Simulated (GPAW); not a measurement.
The system is ScF3.

```xyz
4
Lattice="4.0125 0.0000 0.0000 0.0000 4.0125 0.0000 0.0000 0.0000 4.0125" Properties=species:S:1:pos:R:3 pbc="T T T"
Sc    0.0000    0.0000    0.0000
F     0.0000    0.0000    2.0062
F     0.0000    2.0062    0.0000
F     2.0062    0.0000    0.0000
```

Base run:

| Property | Result |
| --- | --- |
| Program | GPAW 26.7.0 |
| Functional | PBEint |
| Potentials or basis | PAW data sets generated in the run's folder for this functional |
| Cutoff | 800 eV |
| Basis | pw |
| k mesh | 6 × 6 × 6 |
| Occupations | fermi-dirac, width 0.05 eV |
| Spin | no spin polarisation |

Its results: band gap on the k mesh 6.30 eV, indirect (least direct gap 6.82 eV); pressure 1.3 GPa.

Problem. The run is repeated on the same cell with these changes: functional from PBEint to LDA; potentials or basis from PAW data sets generated in the run's folder for this functional to the program's PAW data sets (release 1.2.1) made for this functional; cutoff from 800 eV to 600 eV. What comes out?

Solution. Band gap on the k mesh 6.20 eV, indirect (least direct gap 6.74 eV); pressure -3.5 GPa.

Caveats: the cutoff is short for stress and forces, so pressures can be off by a GPa or more (some runs).

Wall-clock times with 4 atoms in the input: LDA single point, 24 s on one thread of Arm Neoverse V1; PBEint band structure, 85 s on one thread of Intel Xeon 6975P-C (Granite Rapids). The times give a sense of scale, and aren't a controlled comparison. The hosts were shared with other jobs, which can slow a run.
